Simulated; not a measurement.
La2SO2: settings compared

Run with:

```bash
dft run input.yaml --threads 1 --pin off --max-ram 2560MiB --backend cpu --events-out ev --progress --plain --runs-dir out
```

Input:

```yaml
crystal:
  lattice:
    - [4.00440318, 0.0, 0.0]
    - [-2.00220159, 3.46791799, 0.0]
    - [0.0, 0.0, 6.86257192]
  atoms:
    - { symbol: O, position: [0.6667, 0.3333, 0.6287] }
    - { symbol: O, position: [0.3333, 0.6667, 0.3713] }
    - { symbol: La, position: [0.66667, 0.33333, 0.27929] }
    - { symbol: La, position: [0.33333, 0.66667, 0.72071] }
    - { symbol: S, position: [0.0, 0.0, 0.0] }
  symmetry: { tolerance: 0.0003 }
kpoints:
  mp_grid: { grid: [5, 5, 3], shift: [0, 0, 0] }
magnetization:
  spin_polarized: false
scf:
  occupations: { method: methfessel_paxton, width: 0.0248 }
hamiltonian:
  pseudopotentials: { kind: paw }
  xc: r2scan
basis:
  ecutwfc: 500
output:
  forces: true
  stress: true
  eigenvalues: true
```

Origin of the cell: a database entry, scaled a little.

Output of this run (shortened):

```
Warning: the atoms were moved onto the symmetric positions of the space group found under crystal.symmetry.tolerance 3.0e-4 (fractional; no operation is sought that the atoms, as they stand i […]
Pseudopotentials: kind: paw
Pseudopotential: O, paw, valence charge 6, recommended cutoff 500 eV (meta_gga), O.paw
Pseudopotential: La, paw, valence charge 11, recommended cutoff 500 eV (meta_gga), La.paw
Pseudopotential: S, paw, valence charge 6, recommended cutoff 500 eV (meta_gga), S.paw
Functional definition: r2SCAN
  exchange = r2scan_x(k0 = k0, k1 = k1, a1 = a1)
  correlation = r2scan_c
Crystal: 5 atoms, lattice volume = 95.300 Å³
Basis set: ecut = 500 eV, 2431 PW (Γ), exchange–correlation on 120×120×216 points (64 copies of the dense FFT grid, shifted against one another)
Bands: 25, of which v1, the nominal top of the filled ones, is band 20 counted from 1 (19 counted from 0)
[… 12 lines left out …]
Initial density: superposition of atomic densities (neutral atoms: chi_scale 0, normalization atom), corrected by the library's trained network
Functional: x = r2scan, c = r2scan; τ floored in thin density (d = 2e-4 eV/Å³)
SCF iter   1: F=—  HF=-14584.252050 eV  Δρ=1.15e-2  dr2=1.70e-1  dr2_τ=1.53e-1
SCF iter   2: F=—  HF=-14584.381494 eV  S|Δr|=    0.00e0  Δρ=5.51e-3  dr2=1.60e-2  dr2_τ=5.22e-3  defer=12
SCF iter   3: F=—  HF=-14584.379207 eV  S|Δr|=    0.00e0  Δρ=2.03e-3  dr2=3.44e-3  dr2_τ=3.00e-4
SCF iter   4: F=—  HF=-14584.379063 eV  S|Δr|=    0.00e0  Δρ=6.49e-4  dr2=2.13e-4  dr2_τ=3.07e-5
SCF iter   5: F=—  HF=-14584.379123 eV  S|Δr|=    0.00e0  Δρ=1.56e-4  dr2=2.63e-5  dr2_τ=1.42e-6
SCF iter   6: F=—  HF=-14584.379123 eV  S|Δr|=    0.00e0  Δρ=3.14e-5  dr2=1.11e-6  dr2_τ=9.25e-8
SCF iter   7: F=—  HF=-14584.379122 eV  S|Δr|=    0.00e0  Δρ=1.24e-5  dr2=1.77e-7  dr2_τ=5.41e-9
SCF iter   8: F=-14584.379122 eV  HF=-14584.379122 eV  S|Δr|=    0.00e0  Δρ=2.79e-6  dr2=8.44e-9  dr2_τ=2.69e-10
SCF 1 converged in 8 iterations: F = -14584.379122 eV  dr2 = 8.44e-9
SCF converged after 8 iterations
Stability not checked: this state was not tested for a lower state beside it, because cold or Methfessel-Paxton smearing, or corrected tetrahedra, fill the levels in a way that the test cannot read (fill_not_monotonic; […]
Free energy (F): -14584.379122 eV
Harris-Foulkes:  -14584.379122 eV  (|F-HF|=5.59e-9)
Internal energy: -14584.379122 eV  (E = F + TS)
E sigma→0 (E₀):  -14584.379122 eV
Fermi energy:    10.768736 eV
--- Per-component energies (eV) ---
  E_band       = -55.766725
  E_kinetic    = 849.783738
  E_local      = -1538.438789  (includes V_loc(G=0)·N_el)
  E_nonlocal   = 312.543403
  E_hartree    = 562.732300
  E_xc         = -508.011202
  E_vxc        = -633.597487  (∫ρ·V_xc dr)
  E_paw        = -11805.831379  (= ΣΔE_a)
  E_vpaw       = -205.983006  (= ΣTr[D̂ρ^β])
  E_aug_tail   = 0.001982  (compensation charges beyond the density's cutoff)
  E_vtau       = 34.456120  (kinetic-family band-sum trace: ∫τ·v_τ [+ j·A + Jᵃ·Aᵃ] dr)
  E_ewald      = -2457.122551
  E_core_change = -0.036624  (= ΣΔE_core)
  E_smearing   = -0.000000  (= −TS)
  Σ components = -14584.379122   (vs F -14584.379122, Δ=0.00e0)
--- Forces (eV/Å), atoms counted from 1 ---
  atom   1  O     -0.000000     0.000000     0.011825
  atom   2  O      0.000000    -0.000000    -0.011825
  atom   3  La    -0.000000     0.000000    -0.079802
  atom   4  La     0.000000    -0.000000     0.079802
  atom   5  S     -0.000000    -0.000000     0.000000
  max |Σ_I F_I| component: 2.31e-18 eV/Å
--- Stress (GPa, compression-positive) ---
        4.855610       0.000000      -0.000000
        0.000000       4.855610      -0.000000
       -0.000000       0.000000       4.792163
  P = ⅓ Tr σ = 4.8345 GPa (48.345 kbar)
```

The same input was run again with these changes:

1. `scf.n_extra_bands` default → 32; `scf.algorithm` default → direct_min
2. `scf.algorithm` default → density_mixing
3. `hamiltonian.pseudopotentials` { kind: paw } → { kind: nc, accuracy: standard }; `kpoints.mp_grid.grid` [5, 5, 3] → [2, 2, 2]
4. `scf.initial_density.chi_scale` default → 0.3; `basis.xc_grid` default → 2

| run | end | SCF iterations | P (GPa) | max force component (eV/Å) | moment (μB) | ΔE(σ→0) (meV/atom) |
| --- | --- | --- | --- | --- | --- | --- |
| base | converged | 8 | 4.83 | 0.080 | – | 0 |
| 1 | converged | 9 | 4.83 | 0.080 | – | 0.00 |
| 2 | converged | 8 | 4.83 | 0.080 | – | 0.00 |
| 3 | converged | 9 | 7.32 | 0.493 | – | – |
| 4 | converged | 11 | 4.83 | 0.081 | – | 0.01 |

Energies are compared only where functional, datasets, charge and starting cell are the same.

Not properties of the system: run 3 (too coarse or loose: `kpoints.mp_grid.grid` = [2, 2, 2]).

Caveats of the base run: no spin-orbit coupling, though heavy elements are present.

Run 3: the cutoff lies below the datasets' advice; the norm-conserving files were made for PBE, not for this functional.

Time of the base run: 6.7 s on 1 thread of Arm Neoverse V2, with other jobs on the host, peak memory 0.57 GiB, from the program's own first density.
